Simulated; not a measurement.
The cell is the one relaxed in the Materials Project (mp-22914), not relaxed further here; entries there can be hypothetical.

An input for CuCl: DFT, r2SCAN, all-electron LAPW, scalar-relativistic.

Command: `dft run input.yaml --threads 1 --pin off --max-ram 2048MiB --backend cpu --events-out ev --progress --plain --runs-dir out` The run took about 60 s on 1 thread of a shared machine.

```yaml
crystal:
  lattice:
    - [1.9052976451, 1.1000241083, 3.0543332198]
    - [-1.9052976451, 1.1000241083, 3.0543332198]
    - [0.0, -2.2000482166, 3.0543332198]
  atoms:
    - { symbol: Cu, position: [0.01130603, 0.01130603, 0.01130603] }
    - { symbol: Cl, position: [0.75569264, 0.75569264, 0.75569264] }
kpoints:
  mp_grid: { grid: [10, 10, 10] }
  band_path:
    path:
      - [0.0, 0.0, 0.0]
      - [0.5, 0.5, 0.5]
      - [0.7468603751, 0.2531396249, 0.5]
      - [0.5, -0.2531396249, 0.2531396249]
      - [0.5, 0.0, 0.0]
      - [0.0, 0.0, 0.0]
      - [0.3765698124, -0.3765698124, 0.0]
      - [0.6234301876, 0.0, 0.3765698124]
      - [0.5, 0.0, 0.5]
    npoints: 8
scf:
  occupations: { method: fermi_dirac, width: 0.03 }
hamiltonian:
  xc: r2scan
  pseudopotentials: { kind: all_electron, lapw: { basis_error: 0.001 } }
output:
  forces: true
  stress: true
  eigenvalues: true
  fatbands: true
  populations: true
  dos: { projected: true, de: 0.2, e_range: [-14, 8] }
```

Set-up and iterations as logged by the program (the results part is left out, to be predicted):

```
Cu: projections on atomic orbitals take those of the free atom 1s2 2s2 2p6 3s2 3p6 3d10 4s1, of charge +0.00 (hamiltonian.pseudopotentials.projection_atoms)
Cl: projections on atomic orbitals take those of the free atom 1s2 2s2 2p6 3s2 3p5, of charge +0.00 (hamiltonian.pseudopotentials.projection_atoms)
LAPW: plane waves up to 8.775 Å⁻¹, error target 1.0e-3 eV per atom; small_component_spin mean_spin; Cl in spheres of 1.032 Å, 15 of its electrons in bands, Dirac shells []; Cu in spheres of 1.280 Å, 19 of its electrons in bands, Dirac shells []
Engine: dft
Pseudopotentials: kind: all_electron
Pseudopotential: Cu, LAPW, valence charge 19, Koelling and Harmon's equation, gaussian nucleus
Pseudopotential: Cl, LAPW, valence charge 15, Koelling and Harmon's equation, gaussian nucleus
Functional definition: r2SCAN
  parameter k0 = 0.174
  parameter k1 = 0.065
  parameter a1 = 4.9479
  exchange = r2scan_x(k0 = k0, k1 = k1, a1 = a1)
  correlation = r2scan_c
Crystal: 2 atoms, lattice volume = 38.409 Å³
Basis set: ecut = 293.3519675610459 eV, 435 PW (Γ), exchange–correlation at level 3
Bands: 21, of which v1, the nominal top of the filled ones, is band 17 counted from 1 (16 counted from 0)
Symmetry: 6 space group operations
Space group: R3m (ITA 160), of the structure as read, at distance tolerance 3.4e-5 Å
k-points: 116 of 1000 (time reversal used)
Non-local potential: Cu, projectors of the file, none
Non-local potential: Cl, projectors of the file, none
Initial density: superposition of atomic densities (chi_scale 0.1, normalization cell, long waves kept (reshape's long-wave potential 0.00 eV rms))
Initial wavefunctions: plane waves of lowest kinetic energy (no species holds an atomic orbital)
Functional: x = r2scan, c = r2scan; τ floored in thin density (d = 2e-4 eV/Å³)
iter 1 solved again at ethr=8.10e-4 eV; its pass at ethr=1.00e-1 eV (dr2=2.75e-1 eV) is discarded
SCF iter   1: F=—  HF=-57605.269596 eV  |F-HF|=—  |Δ(HF+E_count)|=         —  Δρ=2.21e-2  dr2=2.77e-1  dr2_τ=1.49e-1  ethr=8.10e-4  ⟨swp⟩=2.0  Hψ=16761  notcnv=0
SCF iter   2: F=—  HF=-57605.277549 eV  |F-HF|=—  |Δ(HF+E_count)|=   7.95e-3  Δρ=8.77e-3  dr2=3.03e-2  dr2_τ=7.91e-1  ethr=8.10e-4  ⟨swp⟩=3.0  Hψ=7950  notcnv=0
SCF iter   3: F=—  HF=-57605.200763 eV  |F-HF|=—  |Δ(HF+E_count)|=   7.68e-2  Δρ=6.32e-3  dr2=1.27e-2  dr2_τ=2.66e-2  ethr=8.90e-5  ⟨swp⟩=3.0  Hψ=7872  notcnv=0
SCF iter   4: F=—  HF=-57605.200824 eV  |F-HF|=—  |Δ(HF+E_count)|=         —  Δρ=2.74e-3  dr2=1.98e-3  dr2_τ=1.63e-4  ethr=3.75e-5  ⟨swp⟩=2.0  Hψ=7168  notcnv=0
the basis was enlarged: its passes take 2.1 MiB over the memory plan, 1 of 1 planned eigensolver slots
iter 5 solved again at ethr=9.74e-8 eV; its pass at ethr=5.82e-6 eV (dr2=3.31e-5 eV) is discarded
SCF iter   5: F=—  HF=-57605.202791 eV  |F-HF|=—  |Δ(HF+E_count)|=   1.97e-3  Δρ=3.91e-4  dr2=3.30e-5  dr2_τ=1.34e-5  ethr=9.74e-8  ⟨swp⟩=2.0  Hψ=11930  notcnv=0
SCF iter   6: F=—  HF=-57605.202866 eV  |F-HF|=—  |Δ(HF+E_count)|=   7.48e-5  Δρ=4.04e-5  dr2=2.90e-7  dr2_τ=1.65e-7  ethr=9.71e-8  ⟨swp⟩=2.1  Hψ=6716  notcnv=0
SCF iter   7: F=-57605.202868 eV  HF=-57605.202868 eV  |F-HF|=1.82e-8  |Δ(HF+E_count)|=   1.95e-6  Δρ=4.07e-6  dr2=3.78e-9  dr2_τ=1.74e-9  ethr=8.54e-10  ⟨swp⟩=3.0  Hψ=7749  notcnv=0
```

(1) What pressure will this run report?

(2) How large will the largest force be?

(3) Is there a band gap?

## Answers

(1) -0.06 GPa (positive in compression).

(2) 0.020 eV/Å.

(3) 0.95 eV, direct at Γ.
